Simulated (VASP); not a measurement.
Input of a VASP 6.6.1 run:

The input INCAR:

```
SYSTEM = Cr
ALGO = Fast
EDIFF = 1E-6
ENCUT = 520
GGA = PE
ISIF = 2
ISMEAR = 0
LASPH = .True.
LCHARG = .True.
LELF = .True.
LREAL = .False.
LVHAR = .True.
LWAVE = .False.
NBANDS = 12
NELM = 100
PREC = Accurate
SIGMA = 0.15
```

The input KPOINTS:

```
k-points
0
Gamma
  24 24 24
  0 0 0
```

File POSCAR:

```
Cr
1.0
    0.9736059785      2.4340149464      2.4340149464
    2.4340149464      0.9736059785      2.4340149464
    2.4340149464      2.4340149464      0.9736059785
Cr
1
Direct
    0.0000000000      0.0000000000      0.0000000000
```

Potentials or basis: VASP PAW PBE potentials, release 64 (Cr_pv).

Run with:

```console
$ cat potpaw_PBE.64/Cr_pv/POTCAR > POTCAR
$ mpirun -np 1 vasp_std > vasp.out
```

Question: What does it give for the band gap on the k mesh?

Answer: None (metal or under the smearing width).

Question: Predict the pressure.

Answer: 82.2 GPa.

Stress tensor (GPa, compression positive):
```
 82.16 -54.54 -54.54
-54.54  82.16 -54.54
-54.54 -54.54  82.16
```

Caveat: the pressure on the cell as given is tens of GPa; the run has no spin polarisation. Spin polarisation is off, so any magnetic state and its effect on volume and gap are missing.

Run time: the PBE single point behind this took 5.5 min (wall time) on one MPI rank of Intel Xeon Platinum 8488C (Sapphire Rapids). The host was shared with other jobs, which can slow a run.
